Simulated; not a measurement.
# TiPt: stress in a strained cell

TiPt is deformed so: zz strain of +2 %. What stress and forces result, by LAPW, PAW and all-electron datasets made for the crystal?

Computed with an electronic-structure code (DFT PBEsol, scalar-relativistic, unless a step's input says otherwise).

## Step 1: The system as given

It takes space group Pm-3m (No. 221, cubic). Conventional cell: a = 3.192 Å, b = 3.192 Å, c = 3.192 Å, α = 90.00°, β = 90.00°, γ = 90.00°. Around Ti (site symmetry m-3m) lie 8 Pt at 2.76 Å. Around Pt (site symmetry m-3m) lie 8 Ti at 2.76 Å.

Coordinates:

```cif
data_structure
_symmetry_space_group_name_H-M 'Pm-3m'
_symmetry_Int_Tables_number 221
_cell_length_a 3.1920
_cell_length_b 3.1920
_cell_length_c 3.1920
_cell_angle_alpha 90.000
_cell_angle_beta 90.000
_cell_angle_gamma 90.000
_cell_volume 32.52
loop_
_atom_site_label
_atom_site_type_symbol
_atom_site_symmetry_multiplicity
_atom_site_Wyckoff_symbol
_atom_site_fract_x
_atom_site_fract_y
_atom_site_fract_z
_atom_site_occupancy
Ti1 Ti 1 b 0.50000 0.50000 0.50000 1
Pt1 Pt 1 a 0.00000 0.00000 0.00000 1
```

The file gives the conventional cell by its symmetry; the runs use the cell typed in the input.

Atoms are numbered in the order of the input: Ti1, Pt2.

## Step 2: The deformed structure

Space group Pm-3m before, P4/mmm after.

## Step 3: LAPW, all electrons

input.yaml reads:

```yaml
crystal:
  lattice:
    - [3.192, 0.0, 0.0]
    - [0.0, 3.192, 0.0]
    - [0.0, 0.0, 3.25584]
  atoms:
    - { symbol: Ti, position: [0.5, 0.5, 0.5] }
    - { symbol: Pt, position: [0.0, 0.0, 0.0] }
kpoints:
  mp_grid: { grid: [10, 10, 10] }
  band_path:
    path:
      - [0.0, 0.0, 0.0]
      - [0.0, 0.5, 0.0]
      - [0.5, 0.5, 0.0]
      - [0.0, 0.0, 0.0]
      - [0.0, 0.0, 0.5]
      - [0.0, 0.5, 0.5]
      - [0.5, 0.5, 0.5]
      - [0.0, 0.0, 0.5]
      - [0.0, 0.5, 0.0]
    npoints: 5
scf:
  occupations: { method: fermi_dirac, width: 0.05 }
hamiltonian:
  xc: pbesol
  pseudopotentials: { kind: all_electron, lapw: { basis_error: 0.0005 } }
output:
  forces: true
  stress: true
  eigenvalues: true
```

Run with:

```sh
$ dft run input.yaml --threads 1 --pin off --max-ram 3072MiB --backend cpu --events-out ev --progress --plain --runs-dir out
```

## Step 4: PAW with frozen cores

input.yaml reads:

```yaml
crystal:
  lattice:
    - [3.192, 0.0, 0.0]
    - [0.0, 3.192, 0.0]
    - [0.0, 0.0, 3.25584]
  atoms:
    - { symbol: Ti, position: [0.5, 0.5, 0.5] }
    - { symbol: Pt, position: [0.0, 0.0, 0.0] }
kpoints:
  mp_grid: { grid: [10, 10, 10] }
scf:
  occupations: { method: fermi_dirac, width: 0.05 }
hamiltonian:
  xc: pbesol
  pseudopotentials: { kind: paw }
output:
  forces: true
  stress: true
  eigenvalues: true
  efg: { contact_densities: true }
```

## Step 5: All-electron PAW on datasets made for the crystal

Changes to input.yaml since step 4:

```diff
@@ -14,3 +14,3 @@
   xc: pbesol
-  pseudopotentials: { kind: paw }
+  pseudopotentials: { kind: all_electron, datasets: crystal }
 output:
```

(Steps that only read results are left out.)

**Question.** What will these runs give? Wanted: pressure; largest shear or deviatoric stress.

As calculated:

```
                                 quantity                                                 value
                                 pressure  LAPW -11.88, PAW -11.87, crystal datasets -11.87 GPa
largest shear or deviatoric stress (LAPW)                                              0.08 GPa
```

In words: The largest part of the stress beyond the pressure is 0.08 GPa in size, in the zz component; the atoms are carried along and not relaxed. No run of the undeformed cell stands beside it, so the pressure holds what the given cell had before the change. PAW: stress within 0.01 GPa of LAPW. Crystal datasets: stress within 0.01 GPa of LAPW. Spin-orbit coupling is left out, though the cell holds Pt; in elements this heavy it can shift bands and gaps by tenths of an eV.

Time and hardware: 3 timed runs behind this (inputs of 2 atoms) took 5.2 to 49 s of wall time each, on one thread of Arm Neoverse V2. The hosts were shared, and the program was a development build.
